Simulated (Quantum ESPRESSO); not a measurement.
The system is TiSi.

```
Ti Si
1.0
     3.79895    0.00000    0.00000
     0.00000    1.80670    2.13948
     0.00000   -1.80670    2.13948
Ti Si
1 1
Cartesian
  0.0000 0.0000 0.1919
  1.8995 0.0000 2.3819
```

The cell comes from a database or a generator and needn't be the stable form of this composition.

| Quantity | Value |
| --- | --- |
| Program | Quantum ESPRESSO 7.5 |
| Task | single point |
| Functional | PBE |
| Potentials or basis | SSSP 1.3 efficiency PBE |
| Cutoff | 748 eV |
| Density cutoff | 5987 eV |
| k mesh | 7 × 10 × 10 |
| Occupations | fermi-dirac, width 0.05 eV |
| Spin | no spin polarisation |

On this cell: pressure -0.1 GPa; largest force 0.045 eV/Å; band gap on the k mesh none (metal or under the smearing width).

The same run follows on a disturbed copy (atoms moved at random, drawn with an rms of 0.05 Å):

```
CELL_PARAMETERS angstrom
3.79895 0.00000 0.00000
0.00000 1.80670 2.13948
0.00000 -1.80670 2.13948
ATOMIC_POSITIONS crystal
Ti 0.00184 0.04529 0.05944
Si 0.50296 0.55585 0.56563
```

Problem. What does the disturbed cell give?

Solution. The energy (extrapolated to zero smearing) moves by -0.1 meV/atom; pressure -0.2 GPa; largest force 0.070 eV/Å; band gap on the k mesh none (metal or under the smearing width).

Forces in eV/Å, atoms in the order of the input:
```
Ti   0.036  0.050  0.032
Si  -0.036 -0.050 -0.032
```

Stress tensor (GPa, compression positive):
```
 0.54  0.01  0.01
 0.01  0.22  0.00
 0.01  0.00 -1.22
```

Of two timed runs behind this (PBE single point; inputs of 2 atoms), the shorter needed 33 s of wall time and the longer 89 s, on one thread of Arm Neoverse V1. Launch command: `OMP_NUM_THREADS=1 pw.x -in pw.in > pw.out`. The hosts were shared with other jobs, which can slow a run.
